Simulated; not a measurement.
SbAs: band structure with RPBE

Crystal: SbAs.

```xyz
2
Lattice="2.0327 1.1736 3.7166 -2.0327 1.1736 3.7166 0.0000 -2.3472 3.7166" Properties=species:S:1:pos:R:3 pbc="T T T"
Sb    0.0000    0.0000    8.5954
As    0.0000    0.0000    2.5544
```

The cell is a database's computed one.

| Quantity | Value |
| --- | --- |
| Program | unnamed code |
| Task | band structure |
| Functional | RPBE |
| Potentials or basis | built-in PAW |
| Cutoff | 420 eV (not typed: the program's choice for these potentials) |
| k mesh | 8 × 8 × 8 |
| Occupations | fermi-dirac, width 0.05 eV |
| Spin | no spin polarisation |
| Path | [["G", "L", "B1"], ["B", "Z", "G", "X"], ["Q", "F", "P1", "Z"], ["L", "P"]] |
| Points for each segment of the path | 14 |

| Quantity | Value |
| --- | --- |
| Pressure | 2.6 GPa |
| Largest force | 0.194 eV/Å |
| Band gap on the k mesh | none (metal or under the smearing width) |

Forces in eV/Å, atoms in the order of the input:
```
Sb   0.000  0.000 -0.194
As   0.000  0.000  0.194
```

Stress tensor (GPa, compression positive):
```
2.83 0.00 0.00
0.00 2.83 0.00
0.00 0.00 2.21
```

Levels at the corners of the path, in eV from the Fermi level:
```tsv
point	band 13	band 14	band 15	band 16	band 17	band 18
Γ	-2.39	-1.95	-1.95	1.76	2.72	2.72
L	-2.47	-2.46	-0.55	-0.33	0.37	0.98
B1	-5.29	-4.97	-1.22	0.90	4.61	4.70
B	-5.29	-4.97	-1.22	0.90	4.61	4.70
Z	-1.63	-1.63	-0.69	0.57	0.57	1.39
Γ	-2.39	-1.95	-1.95	1.76	2.72	2.72
X	-5.55	-3.39	-3.15	2.81	2.89	4.80
Q	-5.55	-3.39	-3.15	2.81	2.89	4.80
F	-5.56	-3.93	-3.80	1.51	4.88	5.83
P1	-5.59	-3.42	-2.86	2.12	3.36	5.10
Z	-1.63	-1.63	-0.69	0.57	0.57	1.39
L	-2.47	-2.46	-0.55	-0.33	0.37	0.98
P	-5.59	-3.42	-2.86	2.12	3.36	5.10
```

It took 13 s on 2 threads of Intel(R) Xeon(R) Processor @ 2.50GHz (Skylake/Cascade Lake), on a shared host, peak memory 0.43 GiB.

Caveat: spin-orbit coupling is left out, which moves the levels of the heavy elements; the PAW data sets come from PBE, with cores solved anew for the run's functional, which leaves a small shift of forces and pressure.
